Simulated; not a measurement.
# RbYS$_{2}$ in the program, relaxation

Launch command:

```bash
dft run input.yaml --threads 2 --pin off --max-ram 3584MiB --backend cpu --events-out ev --progress --plain --runs-dir out
```

input.yaml:

```yaml
crystal:
  lattice:
    - [4.018762, 0.0, 0.0]
    - [-2.009381, 3.480357, 0.0]
    - [-2.009381, 1.160119, 7.560666]
  atoms:
    - { symbol: "Y", position: [0.5, 0.5, 0.5] }
    - { symbol: Rb, position: [0.0, 0.0, 0.0] }
    - { symbol: S, position: [0.2309, 0.7691, 0.6927] }
    - { symbol: S, position: [0.7691, 0.2309, 0.3073] }
  symmetry: { tolerance: 0.0003 }
kpoints:
  mp_grid: { grid: [6, 6, 6], shift: [0, 0, 0] }
magnetization:
  spin_polarized: false
scf:
  occupations: { method: fermi_dirac, width: 0.0115 }
  lower_state_search: "off"
hamiltonian:
  pseudopotentials: { kind: paw }
  xc: r2scan
basis:
  ecutwfc: 500
  fft_grid_basis: typed
relax:
  max_steps: 80
  cell: { p_target: 0.0 }
output:
  forces: true
  stress: true
  eigenvalues: true
  bader: true
  populations: true
  elf: true
  write_potential: true
  volumetric_format: npy
  dos:
    e_range: [-12, 8]
    de: 0.05
    projected: { site_lists: { Rb: [Rb], S: [S], "Y": ["Y"] } }
checkpoint:
  read: saved_state
```

Origin of the cell: a database entry, scaled a little.

The saved state is a converged single point of the same cell.

Steps («new basis» is an SCF on plane waves selected anew at the same cell):

| step | ΔF (meV/atom) | max force component (eV/Å) | P (GPa) | volume (Å³) | SCF iterations | step was |
| --- | --- | --- | --- | --- | --- | --- |
| 1 | 0.0 | 0.187 | 2.14 | 105.75 | 4 | accepted |
| 2 | -0.9 | 0.384 | -1.23 | 111.09 | 6 | accepted |
| 3 | -5.4 | 0.083 | -0.26 | 110.59 | 5 | accepted |
| 4 | -6.0 | 0.005 | -0.01 | 109.66 | 5 | accepted |
| 5 | -6.2 | 0.005 | 0.00 | 109.66 | 5 | new basis |

Step 1, with forces in eV/Å:

```xyz
4
Lattice="4.019 0.000 0.000 -2.009 3.480 0.000 -2.009 1.160 7.561" Properties=species:S:1:pos:R:3:forces:R:3 pbc="T T T" step=1
Y     0.000    2.320    3.780    0.000    0.000    0.000
Rb    0.000    0.000    0.000    0.000    0.000    0.000
S    -2.009    3.480    5.237    0.000    0.000    0.187
S     2.009    1.160    2.323    0.000    0.000   -0.187
```

Step 2, with forces in eV/Å:

```xyz
4
Lattice="4.082 0.000 0.000 -2.041 3.535 0.000 -2.041 1.178 7.698" Properties=species:S:1:pos:R:3:forces:R:3 pbc="T T T" step=2
Y     0.000    2.357    3.849    0.000    0.000    0.000
Rb    0.000    0.000    0.000    0.000    0.000    0.000
S    -2.041    3.535    5.368    0.000    0.000   -0.384
S     2.041    1.178    2.330    0.000    0.000    0.384
```

Step 3, with forces in eV/Å:

```xyz
4
Lattice="4.085 0.000 0.000 -2.042 3.538 0.000 -2.042 1.179 7.653" Properties=species:S:1:pos:R:3:forces:R:3 pbc="T T T" step=3
Y     0.000    2.358    3.826    0.000    0.000    0.000
Rb    0.000    0.000    0.000    0.000    0.000    0.000
S    -2.042    3.538    5.286    0.000    0.000    0.083
S     2.042    1.179    2.367    0.000    0.000   -0.083
```

Step 5, with forces in eV/Å:

```xyz
4
Lattice="4.066 0.000 0.000 -2.033 3.522 0.000 -2.033 1.174 7.658" Properties=species:S:1:pos:R:3:forces:R:3 pbc="T T T" step=5
Y     0.000    2.348    3.829    0.000    0.000    0.000
Rb    0.000    0.000    0.000    0.000    0.000    0.000
S    -2.033    3.522    5.303    0.000    0.000    0.005
S     2.033    1.174    2.355    0.000    0.000   -0.005
```

```
Free energy lowered by  : 6.2 meV/atom
Volume change           : 3.70 %
Final pressure          : 0.00 GPa
Relaxation steps listed : 5
```

Caveats: the relaxation held the start's symmetry, so the end may be a saddle point.

The run took 37 s on 2 threads of Arm Neoverse V2, with other jobs on the host, peak memory 0.67 GiB, from a saved density.
